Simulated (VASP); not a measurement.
# LuP under changes of volume

One of the cells (21.488 Å³/atom); the others are scaled copies at fixed shape and fractional positions:

```
Lu P
1.0
     0.00000    2.78015    2.78015
     2.78015    0.00000    2.78015
     2.78015    2.78015    0.00000
Lu P
1 1
Cartesian
  0.0000 0.0000 0.0000
  2.7801 2.7801 2.7801
```

The cell comes from a database or a generator and needn't be the stable form of this composition.

```yaml
Program: VASP 6.6.1
Functional: PBE
Potentials_or_basis: VASP PAW PBE potentials, release 64 (Lu, P)
Cutoff: 520 eV
k_mesh: 8 × 8 × 8
Occupations: fermi-dirac, width 0.05 eV
Spin: no spin polarisation
```

```csv
volume (Å³/atom),energy over the lowest point (meV/atom),pressure (GPa)
19.803,25.86,6.7
20.224,11.21,4.4
20.646,2.36,2.3
21.488,0.00,-1.4
21.910,?,?
22.331,15.03,-4.3
```

Task: What does the run at 21.910 Å³/atom give?

Result: Energy over the lowest point 5.57 meV/atom; pressure -2.9 GPa.

Worked out: A Birch-Murnaghan fit of order 3 (a polynomial in V^(-2/3)) to the other rows has its minimum at 21.17 Å³/atom with B0 = V·E''(V) = 89 GPa and B' = 3.9. It gives 5.56 meV/atom at 21.910 Å³/atom, against the run's 5.57, and -dE/dV = -2.9 GPa, against -2.9.

Energies are extrapolated to zero smearing.

Timing: 6 timed runs behind this (PBE equation of state; inputs of 2 atoms) took 47 to 79 s of wall time each (median 70 s), on one MPI rank of Intel Xeon Platinum 8488C (Sapphire Rapids). Launch command: `mpirun -np 1 vasp_std > vasp.out`. The hosts were shared, so the times are rough.
